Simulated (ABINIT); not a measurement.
# Cu3Pd (Pm-3m) in ABINIT: equation of state

How stiff is Cu3Pd in PBEsol, and what volume does it want? The cell is scaled to several volumes.

Program: ABINIT 10.8.3 (patched build). These are calculated values, not measurements. Logs are shortened: lines on timing, memory, paths and dates and some standing lists are left out, and cuts for length are marked. The log counts tension as positive stress, the text compression.

**1. The structure**

It takes space group Pm-3m (No. 221, cubic). Conventional cell: a = 3.690 Å, b = 3.690 Å, c = 3.690 Å, α = 90.00°, β = 90.00°, γ = 90.00°. Around Pd (site symmetry m-3m) lie 12 Cu at 2.61 Å. Cu (site symmetry 4/mmm) has 4 Pd at 2.61 Å and 8 Cu at 2.61 Å as nearest neighbours.

**2. Equation of state, PBEsol**

The input, run.abi:

```
# Datasets: one volume each
ndtset 7
getwfk -1
scalecart1 3*0.9795861087
scalecart2 3*0.9864848297
scalecart3 3*0.9932883884
scalecart4 3*1.0000000000
scalecart5 3*1.0066227096
scalecart6 3*1.0131594038
scalecart7 3*1.0196128224

# Pseudopotentials
pp_dirpath "./"
pseudos "Pd.upf, Cu.upf"

# Structure
acell 6.9730893999 6.9730893999 6.9730893999
rprim
     1.0000000000     0.0000000000     0.0000000000
     0.0000000000     1.0000000000     0.0000000000
     0.0000000000     0.0000000000     1.0000000000
ntypat 2
znucl 46 29
natom 4
typat 1 2 2 2
xred
     0.0000000000     0.0000000000     0.0000000000
     0.5000000000     0.5000000000     0.0000000000
     0.5000000000     0.0000000000     0.5000000000
     0.0000000000     0.5000000000     0.5000000000

# Plane-wave basis
ecut 46.0

# k points
kptopt 1
ngkpt 7 7 7
nshiftk 1
shiftk 0.0 0.0 0.0

# Exchange and correlation
ixc -116133

# Bands and occupations
nband 45
occopt 3
tsmear 0.00183747

# SCF cycle
nstep 100
tolvrs 1.0e-10

# Output
iomode 3
prtwf 1
prtden 0
prteig 0
prtebands 0
enunit 1
```

Potentials or basis: PseudoDojo NC SR PBEsol v0.4.1 standard.

Launch:

```
abinit run.abi > log 2>&1
```

run.abo:

```text
.Version 10.8.3 of ABINIT
 DATASET    1 : space group Pm -3 m (#221); Bravais cP (primitive cubic)
================================================================================
 Values of the parameters that define the memory need for DATASET  1.
     intxc =       0    ionmov =       0      iscf =       7    lmnmax =       6
     lnmax =       6     mgfft =      45  mpssoang =       3    mqgrid =    3001
     natom =       4  nloc_mem =       1    nspden =       1   nspinor =       1
    nsppol =       1      nsym =      48    n1xccc =    2501    ntypat =       2
    occopt =       3   xclevel =       2
       mpw =        4785          nfft =       91125          nkpt =          20
================================================================================
================================================================================
[... 61 lines left out ...]
 DATASET    7 : space group Pm -3 m (#221); Bravais cP (primitive cubic)
================================================================================
 Values of the parameters that define the memory need for DATASET  7.
     intxc =       0    ionmov =       0      iscf =       7    lmnmax =       6
     lnmax =       6     mgfft =      45  mpssoang =       3    mqgrid =    3001
     natom =       4  nloc_mem =       1    nspden =       1   nspinor =       1
    nsppol =       1      nsym =      48    n1xccc =    2501    ntypat =       2
    occopt =       3   xclevel =       2
       mpw =        5384          nfft =       91125          nkpt =          20
================================================================================
================================================================================

--------------------------------------------------------------------------------
------------- Echo of variables that govern the present computation ------------
--------------------------------------------------------------------------------
 -outvars: echo values of preprocessed input variables --------
            acell      6.9730893999E+00  6.9730893999E+00  6.9730893999E+00 Bohr
              amu      1.06420000E+02  6.35460000E+01
             ecut      4.60000000E+01 Hartree
           enunit           1
           getwfk          -1
              ixc     -116133
           jdtset        1    2    3    4    5    6    7
         kptrlatt        7    0    0      0    7    0      0    0    7
          kptrlen1     4.78151906E+01
          kptrlen2     4.81519284E+01
          kptrlen3     4.84840211E+01
          kptrlen4     4.88116258E+01
          kptrlen5     4.91348910E+01
          kptrlen6     4.94539577E+01
          kptrlen7     4.97689595E+01
            natom           4
            nband          45
           ndtset           7
            ngfft          45      45      45
             nkpt          20
            nstep         100
             nsym          48
           ntypat           2
           occopt           3
           prtden           0
        prtebands           0
           prteig           0
            rprim1     9.7958610870E-01  0.0000000000E+00  0.0000000000E+00
                       0.0000000000E+00  9.7958610870E-01  0.0000000000E+00
                       0.0000000000E+00  0.0000000000E+00  9.7958610870E-01
            rprim2     9.8648482970E-01  0.0000000000E+00  0.0000000000E+00
                       0.0000000000E+00  9.8648482970E-01  0.0000000000E+00
                       0.0000000000E+00  0.0000000000E+00  9.8648482970E-01
            rprim3     9.9328838840E-01  0.0000000000E+00  0.0000000000E+00
                       0.0000000000E+00  9.9328838840E-01  0.0000000000E+00
                       0.0000000000E+00  0.0000000000E+00  9.9328838840E-01
            rprim4     1.0000000000E+00  0.0000000000E+00  0.0000000000E+00
                       0.0000000000E+00  1.0000000000E+00  0.0000000000E+00
                       0.0000000000E+00  0.0000000000E+00  1.0000000000E+00
            rprim5     1.0066227096E+00  0.0000000000E+00  0.0000000000E+00
                       0.0000000000E+00  1.0066227096E+00  0.0000000000E+00
                       0.0000000000E+00  0.0000000000E+00  1.0066227096E+00
            rprim6     1.0131594038E+00  0.0000000000E+00  0.0000000000E+00
                       0.0000000000E+00  1.0131594038E+00  0.0000000000E+00
                       0.0000000000E+00  0.0000000000E+00  1.0131594038E+00
            rprim7     1.0196128224E+00  0.0000000000E+00  0.0000000000E+00
                       0.0000000000E+00  1.0196128224E+00  0.0000000000E+00
                       0.0000000000E+00  0.0000000000E+00  1.0196128224E+00
          spgroup         221
           tolvrs      1.00000000E-10
           tsmear      1.83747000E-03 Hartree
            typat      1  2  2  2
           xangst1     0.0000000000E+00  0.0000000000E+00  0.0000000000E+00
                       1.8073363693E+00  1.8073363693E+00  0.0000000000E+00
                       1.8073363693E+00  0.0000000000E+00  1.8073363693E+00
                       0.0000000000E+00  1.8073363693E+00  1.8073363693E+00
           xangst2     0.0000000000E+00  0.0000000000E+00  0.0000000000E+00
                       1.8200645096E+00  1.8200645096E+00  0.0000000000E+00
                       1.8200645096E+00  0.0000000000E+00  1.8200645096E+00
                       0.0000000000E+00  1.8200645096E+00  1.8200645096E+00
           xangst3     0.0000000000E+00  0.0000000000E+00  0.0000000000E+00
                       1.8326170754E+00  1.8326170754E+00  0.0000000000E+00
                       1.8326170754E+00  0.0000000000E+00  1.8326170754E+00
                       0.0000000000E+00  1.8326170754E+00  1.8326170754E+00
           xangst4     0.0000000000E+00  0.0000000000E+00  0.0000000000E+00
                       1.8449999988E+00  1.8449999988E+00  0.0000000000E+00
                       1.8449999988E+00  0.0000000000E+00  1.8449999988E+00
                       0.0000000000E+00  1.8449999988E+00  1.8449999988E+00
           xangst5     0.0000000000E+00  0.0000000000E+00  0.0000000000E+00
                       1.8572188980E+00  1.8572188980E+00  0.0000000000E+00
                       1.8572188980E+00  0.0000000000E+00  1.8572188980E+00
                       0.0000000000E+00  1.8572188980E+00  1.8572188980E+00
           xangst6     0.0000000000E+00  0.0000000000E+00  0.0000000000E+00
                       1.8692790988E+00  1.8692790988E+00  0.0000000000E+00
[... 16 lines left out ...]
                       3.4631443661E+00  0.0000000000E+00  3.4631443661E+00
                       0.0000000000E+00  3.4631443661E+00  3.4631443661E+00
            xcart4     0.0000000000E+00  0.0000000000E+00  0.0000000000E+00
                       3.4865446999E+00  3.4865446999E+00  0.0000000000E+00
                       3.4865446999E+00  0.0000000000E+00  3.4865446999E+00
                       0.0000000000E+00  3.4865446999E+00  3.4865446999E+00
            xcart5     0.0000000000E+00  0.0000000000E+00  0.0000000000E+00
                       3.5096350730E+00  3.5096350730E+00  0.0000000000E+00
                       3.5096350730E+00  0.0000000000E+00  3.5096350730E+00
                       0.0000000000E+00  3.5096350730E+00  3.5096350730E+00
            xcart6     0.0000000000E+00  0.0000000000E+00  0.0000000000E+00
                       3.5324255495E+00  3.5324255495E+00  0.0000000000E+00
                       3.5324255495E+00  0.0000000000E+00  3.5324255495E+00
                       0.0000000000E+00  3.5324255495E+00  3.5324255495E+00
            xcart7     0.0000000000E+00  0.0000000000E+00  0.0000000000E+00
                       3.5549256819E+00  3.5549256819E+00  0.0000000000E+00
                       3.5549256819E+00  0.0000000000E+00  3.5549256819E+00
                       0.0000000000E+00  3.5549256819E+00  3.5549256819E+00
             xred      0.0000000000E+00  0.0000000000E+00  0.0000000000E+00
                       5.0000000000E-01  5.0000000000E-01  0.0000000000E+00
                       5.0000000000E-01  0.0000000000E+00  5.0000000000E-01
                       0.0000000000E+00  5.0000000000E-01  5.0000000000E-01
            znucl       46.00000   29.00000

================================================================================

 chkinp: Checking input parameters for consistency, jdtset=   1.

 chkinp: Checking input parameters for consistency, jdtset=   2.

 chkinp: Checking input parameters for consistency, jdtset=   3.

 chkinp: Checking input parameters for consistency, jdtset=   4.
[... 18 lines left out ...]
 Real(R)+Recip(G) space primitive vectors, cartesian coordinates (Bohr,Bohr^-1):
 R(1)=  6.8307415  0.0000000  0.0000000  G(1)=  0.1463970  0.0000000  0.0000000
 R(2)=  0.0000000  6.8307415  0.0000000  G(2)=  0.0000000  0.1463970  0.0000000
 R(3)=  0.0000000  0.0000000  6.8307415  G(3)=  0.0000000  0.0000000  0.1463970
 Unit cell volume ucvol=  3.1871577E+02 bohr^3
 Angles (23,13,12)=  9.00000000E+01  9.00000000E+01  9.00000000E+01 degrees

 getcut: wavevector=  0.0000  0.0000  0.0000  ngfft=  45  45  45
         ecut(hartree)=     46.000   => boxcut(ratio)=   2.10980

--- Pseudopotential description ------------------------------------------------
- pspini: atom type   1  psp file is ./Pd.upf
12 -116133 2 -1 1238                          pspcod,pspxc,lmax,lloc,mmax
     nproj     2     2     2

- pspini: atom type   2  psp file is ./Cu.upf
12 -116133 2 -1 1492                          pspcod,pspxc,lmax,lloc,mmax
     nproj     2     2     2

   6.83079648E+03                                ecore*ucvol(ha*bohr**3)
--------------------------------------------------------------------------------

================================================================================

--- !BeginCycle
iteration_state: {dtset: 1, }
solver: {iscf: 7, nstep: 100, nline: 4, wfoptalg: 0, }
tolerances: {tolvrs: 1.00E-10, }
...

     iter   Etot(hartree)      deltaE(h)  residm     vres2
 ETOT  1  -701.56152213372    -7.016E+02 3.329E-01 1.672E+03
 ETOT  2  -701.70569939393    -1.442E-01 3.504E-02 5.424E+03
 ETOT  3  -703.18109882070    -1.475E+00 5.518E-02 2.126E+02
 ETOT  4  -703.20501893145    -2.392E-02 2.740E-03 2.512E+02
 ETOT  5  -703.21282020023    -7.801E-03 1.794E-03 2.055E+02
 ETOT  6  -703.24965244821    -3.683E-02 2.753E-03 2.243E+00
 ETOT  7  -703.25001813544    -3.657E-04 6.335E-04 1.707E-02
 ETOT  8  -703.25001823282    -9.737E-08 7.577E-04 1.174E-02
 ETOT  9  -703.25002041284    -2.180E-06 1.588E-04 2.833E-04
 ETOT 10  -703.25002048039    -6.756E-08 1.746E-04 1.017E-06
 ETOT 11  -703.25002048065    -2.592E-10 3.400E-05 3.941E-08
[... 1122 lines left out ...]
 Cartesian components of stress tensor (hartree/bohr^3)
  sigma(1 1)=  4.28054685E-04  sigma(3 2)=  0.00000000E+00
  sigma(2 2)=  4.28054685E-04  sigma(3 1)=  0.00000000E+00
  sigma(3 3)=  4.28054685E-04  sigma(2 1)=  0.00000000E+00

-Cartesian components of stress tensor (GPa)         [Pressure= -1.2594E+01 GPa]
- sigma(1 1)=  1.25938036E+01  sigma(3 2)=  0.00000000E+00
- sigma(2 2)=  1.25938036E+01  sigma(3 1)=  0.00000000E+00
- sigma(3 3)=  1.25938036E+01  sigma(2 1)=  0.00000000E+00

== END DATASET(S) ==============================================================
================================================================================

 -outvars: echo values of variables after computation  --------
            acell      6.9730893999E+00  6.9730893999E+00  6.9730893999E+00 Bohr
           etotal1    -7.0325002048E+02
           etotal2    -7.0325098893E+02
           etotal3    -7.0325104262E+02
           etotal4    -7.0325028869E+02
           etotal5    -7.0324882374E+02
           etotal6    -7.0324673289E+02
           etotal7    -7.0324409246E+02
            fcart1    -0.0000000000E+00 -0.0000000000E+00 -0.0000000000E+00
                      -0.0000000000E+00 -0.0000000000E+00 -0.0000000000E+00
                      -0.0000000000E+00 -0.0000000000E+00 -0.0000000000E+00
                      -0.0000000000E+00 -0.0000000000E+00 -0.0000000000E+00
            fcart2    -0.0000000000E+00 -0.0000000000E+00 -0.0000000000E+00
                      -0.0000000000E+00 -0.0000000000E+00 -0.0000000000E+00
                      -0.0000000000E+00 -0.0000000000E+00 -0.0000000000E+00
                      -0.0000000000E+00 -0.0000000000E+00 -0.0000000000E+00
            fcart3    -0.0000000000E+00 -0.0000000000E+00 -0.0000000000E+00
                      -0.0000000000E+00 -0.0000000000E+00 -0.0000000000E+00
                      -0.0000000000E+00 -0.0000000000E+00 -0.0000000000E+00
                      -0.0000000000E+00 -0.0000000000E+00 -0.0000000000E+00
            fcart4    -0.0000000000E+00 -0.0000000000E+00 -0.0000000000E+00
                      -0.0000000000E+00 -0.0000000000E+00 -0.0000000000E+00
                      -0.0000000000E+00 -0.0000000000E+00 -0.0000000000E+00
[... 58 lines left out ...]
                       1.8326170754E+00  0.0000000000E+00  1.8326170754E+00
                       0.0000000000E+00  1.8326170754E+00  1.8326170754E+00
           xangst4     0.0000000000E+00  0.0000000000E+00  0.0000000000E+00
                       1.8449999988E+00  1.8449999988E+00  0.0000000000E+00
                       1.8449999988E+00  0.0000000000E+00  1.8449999988E+00
                       0.0000000000E+00  1.8449999988E+00  1.8449999988E+00
           xangst5     0.0000000000E+00  0.0000000000E+00  0.0000000000E+00
                       1.8572188980E+00  1.8572188980E+00  0.0000000000E+00
                       1.8572188980E+00  0.0000000000E+00  1.8572188980E+00
                       0.0000000000E+00  1.8572188980E+00  1.8572188980E+00
           xangst6     0.0000000000E+00  0.0000000000E+00  0.0000000000E+00
                       1.8692790988E+00  1.8692790988E+00  0.0000000000E+00
                       1.8692790988E+00  0.0000000000E+00  1.8692790988E+00
                       0.0000000000E+00  1.8692790988E+00  1.8692790988E+00
           xangst7     0.0000000000E+00  0.0000000000E+00  0.0000000000E+00
                       1.8811856561E+00  1.8811856561E+00  0.0000000000E+00
                       1.8811856561E+00  0.0000000000E+00  1.8811856561E+00
                       0.0000000000E+00  1.8811856561E+00  1.8811856561E+00
             xred      0.0000000000E+00  0.0000000000E+00  0.0000000000E+00
                       5.0000000000E-01  5.0000000000E-01  0.0000000000E+00
                       5.0000000000E-01  0.0000000000E+00  5.0000000000E-01
                       0.0000000000E+00  5.0000000000E-01  5.0000000000E-01
 Calculation completed.
```

Wall time 17 min (1 thread of Intel Xeon 6975P-C (Granite Rapids), shared host); peak memory 0.17 GiB.

Results:

```yaml
Equilibrium_volume: 12.20 Å³/atom
Bulk_modulus: 180 GPa
Pressure_derivative_of_the_bulk_modulus: 5.2
```

Energy against volume, from the lowest point:
| volume (Å³/atom) | energy (meV/atom) |
| --- | --- |
| 11.807 | 6.95 |
| 12.058 | 0.37 |
| 12.310 | 0.00 |
| 12.561 | 5.13 |
| 12.812 | 15.09 |
| 13.063 | 29.32 |
| 13.315 | 47.28 |

Caveat: pressures at fixed basis lie under the slope of the energies.
